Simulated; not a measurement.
# YCo2Ge2 (I4/mmm): other levels of theory at one geometry

Aim: keep the cell of YCo2Ge2 (I4/mmm) fixed and change the level of theory, to see how the gap and the pressure move.

Method: DFT at several levels, plane waves, PAW.

## Step 1: Starting point

Symmetry: I4/mmm, No. 139, tetragonal system. Conventional cell: a = 3.954 Å, b = 3.954 Å, c = 10.154 Å, α = 90.00°, β = 90.00°, γ = 90.00°. Y (site symmetry 4/mmm) has 8 Ge at 3.08 Å and 8 Co at 3.22 Å as nearest neighbours. Around Co (site symmetry -4m2) lie 4 Ge at 2.33 Å. Ge (site symmetry 4mm) is surrounded by 4 Co at 2.33 Å and 1 Ge at 2.60 Å.

Structure file:

```cif
data_structure
_symmetry_space_group_name_H-M 'I4/mmm'
_symmetry_Int_Tables_number 139
_cell_length_a 3.9540
_cell_length_b 3.9540
_cell_length_c 10.1537
_cell_angle_alpha 90.000
_cell_angle_beta 90.000
_cell_angle_gamma 90.000
_cell_volume 158.74
loop_
_atom_site_label
_atom_site_type_symbol
_atom_site_symmetry_multiplicity
_atom_site_Wyckoff_symbol
_atom_site_fract_x
_atom_site_fract_y
_atom_site_fract_z
_atom_site_occupancy
Y1 Y 2 a 0.00000 0.00000 0.00000 1
Co1 Co 4 d 0.00000 0.50000 0.25000 1
Ge1 Ge 4 e 0.50000 0.50000 0.12790 1
```

This cell comes from an earlier session at PBE: 15.874 Å³/atom at 0.01 GPa, on a 14×14×14 mesh, metallic.

Levels to run: PBE+SOC. Hardware: 2 threads of Intel Xeon at 2.50GHz (Skylake/Cascade Lake), shared host.

## Step 2: PBE+SOC

input.yaml

```yaml
crystal:
  lattice:
    - [-1.9769992, 1.9769992, 5.0768420102]
    - [1.9769992, -1.9769992, 5.0768420102]
    - [1.9769992, 1.9769992, -5.0768420102]
  atoms:
    - { symbol: "Y", position: [0.0, 0.0, 0.0] }
    - { symbol: Co, position: [0.75, 0.25, 0.5] }
    - { symbol: Co, position: [0.25, 0.75, 0.5] }
    - { symbol: Ge, position: [0.6278953644, 0.6278953644, 0.0] }
    - { symbol: Ge, position: [0.3721046356, 0.3721046356, 0.0] }
basis:
  ecutwfc: 420
  ecutrho_ratio: 4
kpoints:
  mp_grid: { grid: [14, 14, 14] }
hamiltonian:
  xc: pbe
scf:
  occupations: { method: gaussian, width: 0.05 }
output:
  forces: true
  stress: true
  eigenvalues: true
  populations: true
  dos: { projected: true, de: 0.02 }
magnetization:
  noncollinear: true
  spin_orbit: true
```

Started as:

```
$ dft run input.yaml --threads 2 --pin off --max-ram 5120MiB --backend cpu --events-out ev --progress --plain --runs-dir out
```

Before running it: what results should come out? Wanted: for each run, pressure.

As calculated:

| level | mesh | gap on the mesh (eV) | pressure (GPa) | time |
| --- | --- | --- | --- | --- |
| PBE | 14×14×14 | metal | 0.0 | 4.4 min* |
| PBE+SOC | 14×14×14 | metal | 0.0 | 6.5 min* |

Times are on 2 threads of Intel Xeon at 2.50GHz (Skylake/Cascade Lake), shared host. * Includes bands or densities of states.

Every level gives a metal. Total energies of different levels have different zeros and can't be compared.
